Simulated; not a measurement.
BaZn:

```
Ba Zn
1.0
     4.07851    0.00000    0.00000
     0.00000    4.07851    0.00000
     0.00000    0.00000    4.07851
Ba Zn
1 1
Direct
  0.00000 0.00000 0.00000
  0.50000 0.50000 0.50000
```

The cell comes from a database or a generator and needn't be the stable form of this composition.

- Program: an electronic-structure code
- Task: single point
- Functional: PBE
- Potentials or basis: built-in PAW
- Cutoff: 420 eV (not typed: the program's choice for these potentials)
- k mesh: 7 × 7 × 7
- Occupations: fermi-dirac, width 0.05 eV
- Spin: no spin polarisation

On this cell: pressure 0.4 GPa; largest force zero by symmetry; band gap on the k mesh none (metal or under the smearing width).

The same run follows on a disturbed copy (atoms moved at random, drawn with an rms of 0.05 Å):

```
Ba Zn
1.0
     4.07851    0.00000    0.00000
     0.00000    4.07851    0.00000
     0.00000    0.00000    4.07851
Ba Zn
1 1
Direct
  0.99201 0.99925 0.00335
  0.49817 0.50186 0.48470
```

Problem. What does the disturbed cell give?

Solution. The energy (extrapolated to zero smearing) moves by +2.7 meV/atom; pressure 0.4 GPa; largest force 0.132 eV/Å; band gap on the k mesh none (metal or under the smearing width).

Forces on the atoms (eV/Å):
```
Ba   0.041  0.018 -0.124
Zn  -0.041 -0.018  0.124
```

Cost: of two timed runs behind this (PBE single point; inputs of 2 atoms), the shorter took 1.1 s of wall time and the longer 12 s, on 2 threads of Arm Neoverse V2. Launch command: `dft run input.yaml --threads 2 --pin off --max-ram 5120MiB --backend cpu --events-out ev --progress --plain --runs-dir out`. The hosts were shared, so the times are rough. The program was a development build.
